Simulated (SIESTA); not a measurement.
The system is Nb2O5.

```xyz
7
Lattice="3.0911 -2.6263 0.0000 3.0911 2.6263 0.0000 -2.8002 0.0000 5.1307" Properties=species:S:1:pos:R:3 pbc="T T T"
Nb    0.3465    0.2069    1.5139
Nb    3.0355    0.2069    3.6169
O     2.5758    1.1251    1.8149
O     4.9876    0.3203    0.1850
O    -1.6056    0.3203    4.9458
O     0.8062    1.1251    3.3158
O     1.6910   -1.1406    2.5654
```

The cell comes from a database or a generator and needn't be the stable form of this composition.

Base run:

```yaml
Program: SIESTA 5.4.2
Functional: PBEsol
Potentials_or_basis: PseudoDojo 0.4 standard (PBEsol files)
Basis: DZP (energy shift 0.003 Ry; two zetas on semicore shells)
Grid_cutoff: 800 Ry
Energy_shift: 0.003 Ry
k_mesh: 7 × 7 × 5
Occupations: fermi-dirac, width 0.05 eV
Spin: no spin polarisation
```

Its results: band gap on the k mesh 1.79 eV, indirect (least direct gap 2.24 eV); pressure -5.3 GPa; largest force 0.124 eV/Å.

The run is repeated on the same cell with these changes: functional from PBEsol to LDA; potentials or basis from PseudoDojo 0.4 standard (PBEsol files) to PseudoDojo 0.4 standard (LDA files). What comes out?

Band gap on the k mesh 1.77 eV, indirect (least direct gap 2.22 eV); pressure -10.2 GPa; largest force 0.222 eV/Å.

Caveats: the basis of atomic orbitals isn't converged, which shifts pressures, moduli and gaps.

A k mesh can miss the band edges.

Not every run made on this cell is shown here.

Wall times with 7 atoms in the input: LDA band structure, 2.6 min; PBEsol band structure, 2.7 min. They ran on one thread of Arm Neoverse V1. Launch command: `siesta < Nb2O5.fdf > Nb2O5.out 2>&1`. Each time covers all that its run computed. The hosts were shared with other jobs, which can slow a run.
